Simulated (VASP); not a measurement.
# Settings for TiPbO₃: self-consistent run

TiPbO₃, Pm-3m (no. 221), 5 atoms in the cell. RevPBE; PAW potentials Pb_d, Ti_sv, O (PBE set). VASP 6.6.1.

Wanted: levels at the zone centre within 0.01 eV.

What the run is for: levels.

Caution: the series after EDIFF ran at its loose choice, so their scatter is partly unfinished convergence.

Levels at the zone centre: counted from the valence top at that point.

POSCAR:
```
TiPbO3
1.0
    3.9690490000      0.0000000000      0.0000000000
    0.0000000000      3.9690490000      0.0000000000
    0.0000000000      0.0000000000      3.9690490000
Pb Ti O
1 1 3
Direct
    0.0000000000      0.0000000000      0.0000000000
    0.5000000000      0.5000000000      0.5000000000
    0.0000000000      0.5000000000      0.5000000000
    0.5000000000      0.5000000000      0.0000000000
    0.5000000000      0.0000000000      0.5000000000
```

The series start from Plane-wave cutoff (eV): 520; k-point mesh: 6 × 6 × 6; Electronic threshold (eV): 1e-6; Bands in all (NBANDS): 35; Placing of the Fermi level (EFERMI): EFERMI=MIDGAP. Each series keeps the choices made before it, and each single choice may use up half of a tolerance.

## Plane-wave cutoff (eV)

| Plane-wave cutoff (eV) | Levels at the zone centre, largest deviation (eV) | SCF iterations | Time (s) |
|---|---|---|---|
| 320 | 0.031 | 16 | 9.1 |
| 400 | 0.004 | 16 | 17 |
| 460 | 0.001 | 16 | 17 |
| 520 | 0.002 | 16 | 21 |
| 600 | 0.001 | 16 | 18 |
| 700 | 0.000 | 16 | 33 |
| 840 (reference) | 0.000 | 16 | 60 |

Chosen: 400, the loosest value from which every tighter one stays within half of the tolerance.

## k-point mesh

| k-point mesh | Levels at the zone centre, largest deviation (eV) | SCF iterations | Time (s) |
|---|---|---|---|
| 2 × 2 × 2 | 0.388 | 16 | 7.4 |
| 3 × 3 × 3 | 0.089 | 16 | 7.5 |
| 4 × 4 × 4 | 0.020 | 16 | 13 |
| 5 × 5 × 5 | 0.004 | 16 | 12 |
| 6 × 6 × 6 | 0.001 | 16 | 17 |
| 7 × 7 × 7 | 0.000 | 16 | 20 |
| 9 × 9 × 9 (reference) | 0.000 | 16 | 34 |

Chosen: 5 × 5 × 5.

## Electronic threshold (eV)

| Electronic threshold (eV) | Levels at the zone centre, largest deviation (eV) | SCF iterations | Time (s) |
|---|---|---|---|
| 0.001 | 0.025 | 12 | 9.2 |
| 0.0001 | 0.000 | 14 | 11 |
| 1e-5 | 0.000 | 14 | 10 |
| 1e-6 | 0.000 | 16 | 12 |
| 1e-7 | 0.000 | 19 | 14 |
| 1e-8 (reference) | 0.000 | 21 | 16 |

Chosen: 0.0001.

## Bands in all (NBANDS)

| Bands in all (NBANDS) | Levels at the zone centre, largest deviation (eV) | SCF iterations | Time (s) |
|---|---|---|---|
| 23 | 0.008 | 13 | 7.6 |
| 24 | 0.007 | 12 | 8.6 |
| 26 | 0.004 | 14 | 9.5 |
| 28 | 0.005 | 14 | 9.6 |
| 35 | 0.006 | 14 | 11 |
| 48 (reference) | 0.000 | 13 | 13 |

Chosen: 48; the next looser run is off by more than half of the tolerance, so convergence isn't shown beyond this value.

All of these runs have EDIFF = 0.0001, as chosen above, so part of the differences may be unfinished self-consistency or another electronic state.

## Placing of the Fermi level (EFERMI)

| Placing of the Fermi level (EFERMI) | Levels at the zone centre, largest deviation (eV) | SCF iterations | Time (s) |
|---|---|---|---|
| EFERMI=MIDGAP | 0.000 | 13 | 13 |
| EFERMI=LEGACY | 0.000 | 13 | 12 |

Chosen: EFERMI=MIDGAP; no other choice that stays within half of the tolerance saves 30 % of the time.

## All choices together

| Input | Levels at the zone centre, largest deviation (eV) |
|---|---|
| the program's defaults (naive) | 0.019 |
| chosen settings | 0.005 |
| reference settings throughout | 0.000 |

The tolerance is met.

Values of the reference run: Levels at the zone centre: 0, 0, 2.605 eV from the valence top at Gamma.

## The input

INCAR:
```
SYSTEM = TiPbO3
  GGA = RE
  ISMEAR = 0
  SIGMA = 0.03
  LWAVE = .FALSE.
  LCHARG = .FALSE.
  ISIF = 2
  PREC = Accurate
  LASPH = .TRUE.
  LREAL = .FALSE.
  ALGO = Normal
  EDIFF = 1E-4
  NELM = 120
  GGA_COMPAT = .FALSE.
  ENCUT = 400
  EFERMI = MIDGAP
  NBANDS = 48
```

KPOINTS:
```
Automatic mesh
0
Gamma
  5 5 5
  0 0 0
```

Commands:
```
cat potpaw_PBE.64/Pb_d/POTCAR potpaw_PBE.64/Ti_sv/POTCAR potpaw_PBE.64/O/POTCAR > POTCAR
mpirun -np 1 vasp_std > vasp.out
```

The chosen input took VASP 6.6.1 13 s on 1 core (Intel Xeon 6975P-C (Granite Rapids)), a shared host.

## An input that fails: mixing far too strong

VASP's message: ERROR FEXCP: supplied Exchange-correletion table is too small, maximal index : 4056.

Changes against the starting input:
```
- NELM = 120
+ NELM = 57
+ IMIX = 1
+ AMIX = 2.5
+ BMIX = 0.0001
```
